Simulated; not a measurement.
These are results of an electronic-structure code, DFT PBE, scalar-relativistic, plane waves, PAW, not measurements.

Settings: cutoff 420 eV, Γ-centred mesh 18×18×6 on the computed 4-atom cell, Gaussian smearing of 0.10 eV; no spin polarisation.

```yaml
crystal:
  lattice:
    - [2.76659, 0.00000, 0.00000]
    - [-1.38330, 2.39594, 0.00000]
    - [0.00000, 0.00000, 8.94000]
  atoms:
    - { symbol: Ta, position: [0.00000, 0.00000, 0.00000] }
    - { symbol: Os, position: [0.00000, 0.00000, 0.50000] }
    - { symbol: Os, position: [0.66667, 0.33333, 0.26510] }
    - { symbol: Os, position: [0.66667, 0.33333, 0.73489] }
```

(1) Is this geometry at equilibrium? Which atom feels the largest force?

(2) Give all forces and the stress.

Spin–orbit coupling is left out, which can shift energies with elements as heavy as these.

Results:

(1) It isn't. Atom 3 (Os) feels (0.00, 0.00, -0.18) eV/Å, 0.181 eV/Å in size, and symmetry-related atoms feel the same size.

(2)
```
atom Fx Fy Fz
 Ta1  0.000  0.000   0.000
 Os2  0.000  0.000   0.000
 Os3  0.000  0.000  -0.181
 Os4  0.000  0.000   0.181
```
Stress (GPa, compression positive):
```
 7.81  0.00  0.00
 0.00  7.81  0.00
 0.00  0.00 14.40
```

Timing: the PBE single point behind this (4 atoms in its input) took 25 s (wall time) on one thread (processor not recorded). The program was a development build.
